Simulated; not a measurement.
## Levels at Γ against strain in CuCl

```xyz
2
Lattice="0.0000 2.7101 2.7101 2.7101 0.0000 2.7101 2.7101 2.7101 0.0000" Properties=species:S:1:pos:R:3 pbc="T T T"
Cu    0.0000    0.0000    0.0000
Cl    4.0652    4.0652    4.0652
```

Atoms are numbered in the order listed.

The conventional cell has a = 5.420 Å, b = 5.420 Å, c = 5.420 Å, α = 90.00°, β = 90.00°, γ = 90.00°. Cu (atom 1) has 4 Cl at 2.35 Å as nearest neighbours. Cl (atom 2) has 4 Cu at 2.35 Å as nearest neighbours.

The cell is COD entry 9013925, as deposited and not checked against the literature; nothing was relaxed.

Theory: DFT, PBE, all-electron LAPW, scalar-relativistic.

Settings: a Γ-centred 11×11×11 k mesh, Fermi–Dirac smearing of 0.03 eV, basis error target 0.25 meV/atom, no spin polarisation.

The strain is applied along the Cartesian axes of the cell as listed (the other components stay zero). Fractional coordinates are held (clamped ions).

Only quantities that a quadratic follows smoothly over the whole series are listed; rougher ones are left out.

| εxx = εyy | direct gap at Γ, from the mean of the top three filled levels (eV) | singlet less doublet of the top filled triplet at Γ (eV) |
| --- | --- | --- |
| -0.0300 | 0.651 | -0.045 |
| -0.0200 | 0.608 | -0.028 |
| -0.0100 | 0.568 | -0.013 |
| 0.0000 | 0.531 | 0.000 |
| 0.0100 | 0.496 | 0.012 |
| 0.0300 | 0.434 | 0.031 |

(1) Fit the series and give the slopes at zero strain.

(2) One run, at εxx = εyy = 0.0200, is withheld. Predict its row.

Answers

(1) Least-squares fits y = p0 + p1 x + p2 x² to the rows give direct gap at Γ, from the mean of the top three filled levels (eV): p1 = -3.61, p2 = 13; singlet less doublet of the top filled triplet at Γ (eV): p1 = 1.26, p2 = -8. Without spin–orbit coupling the singlet lies 3b(εzz − εxx) above the doublet in the usual convention, so the shear deformation potential is b = -0.42 eV.

(2) The fits give 0.464, 0.022; the run gave 0.464, 0.022.

Time and hardware: 7 timed runs behind this (inputs of 2 atoms) took 36 s to 1.8 min of wall time each (median 75 s), on one thread of various Arm Neoverse processors. Launch command: `dft run input.yaml --threads 1 --pin off --max-ram 3072MiB --backend cpu --events-out ev --progress --plain --runs-dir out`. The hosts were shared with other jobs. The program was a development build.
